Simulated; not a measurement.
Runs of the program on SnO. It takes space group P4/nmm (No. 129, tetragonal). The conventional cell has a = 3.814 Å, b = 3.814 Å, c = 4.887 Å, α = 90.00°, β = 90.00°, γ = 90.00°. Sn (site symmetry 4mm) has 4 O at 2.23 Å as nearest neighbours. Around O (site symmetry -4m2) lie 4 Sn at 2.23 Å. The cell is a database's computed one.

| level | pressure (GPa) | relaxed volume (Å³/atom) |
| --- | --- | --- |
| RPBE+D3(BJ) | 0.0 | 14.07 |
| RPBE+D4 | 0.0 | (a) |
| revPBE+D4 | 0.0 | 17.22 |
| PBEsol+D3(BJ) | 0.0 | 16.20 |
| PBEsol+D4 | 0.0 | 16.49 |
| revPBE+D3(BJ) | 0.0 | (b) |

Alike in all rows: task relaxation of cell and atoms; potentials or basis built-in PAW; no spin polarisation; cell relaxed; k mesh 7 × 7 × 6; cutoff (eV) 420; smearing fermi-dirac 0.05 eV.

**Question.** Fill in the values left out.

**Answer.** (a) 17.25; (b) 17.18.

Caveats: the plane-wave basis is chosen anew once the cell has moved, so the energies of steps on either side of that aren't comparable; the PAW data sets come from PBE, with cores solved anew for the run's functional, which leaves a small shift of forces and pressure; the volume moved by over 15 % (some runs); pairwise dispersion overbinds metals, which lowers pressure and volume (some runs).

Timing: 6 timed runs behind this (inputs of 4 atoms) took 11 to 14 s of wall time each (median 11 s), on 2 threads of Intel Xeon Platinum 8488C (Sapphire Rapids). For example: PBEsol+D3(BJ) cell relaxation, 11 s; RPBE+D3(BJ) cell relaxation, 14 s. Each time covers all that its run computed. The hosts were shared with other jobs. The program was a development build.
